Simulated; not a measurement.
Crystal: Ta2Se.

```
Ta Se
1.0
     3.37500    0.00000    0.00000
     0.00000    3.37500    0.00000
     0.00000    0.00000    9.83200
Ta Se
4 2
Cartesian
  0.0000 1.6875 9.0690
  1.6875 0.0000 0.7630
  0.0000 1.6875 2.4059
  1.6875 0.0000 7.4261
  0.0000 1.6875 6.2286
  1.6875 0.0000 3.6034
```

Base run:

- Program: an electronic-structure code
- Functional: PBEsol
- Potentials or basis: built-in PAW
- Cutoff: 420 eV (not typed: the program's choice for these potentials)
- k mesh: 8 × 8 × 3
- Occupations: fermi-dirac, width 0.05 eV
- Spin: no spin polarisation
- Hubbard terms: Ta d U = 6 eV

Its results: band gap on the k mesh none (metal or under the smearing width); pressure 3.8 GPa; largest force 1.009 eV/Å.

Question: After a change of settings the same cell gave: band gap on the k mesh none (metal or under the smearing width); pressure -0.7 GPa; largest force 0.105 eV/Å. Which change was it?
A. hubbard terms from Ta d U = 6 eV to Ta d U = 5 eV
B. hubbard terms from Ta d U = 6 eV to none; hubbard projectors from ortho-atomic (the default) to none
C. hubbard terms from Ta d U = 6 eV to Ta d U = 3 eV

Answer: C.

Caveats: spin-orbit coupling is left out, which moves the levels of the heavy elements; U without spin polarisation on a metal has little footing; the PAW data sets come from PBE, with cores solved anew for the run's functional, which leaves a small shift of forces and pressure; forces of over 1 eV/Å show positions far from the minimum, so gaps and moduli don't describe the material at rest (some runs).

Wall time of the runs with 6 atoms in the input: PBEsol band structure, 42 s; PBEsol+U band structure (7 runs), 45 to 57 s each. They ran on 2 threads of Intel Xeon at 2.5 GHz (Skylake/Cascade Lake). Launch command: `dft run input.yaml --threads 2 --pin off --max-ram 5632MiB --backend cpu --events-out ev --progress --plain --runs-dir out`. This isn't a like-for-like benchmark. The hosts were shared with other jobs. The program was a development build.
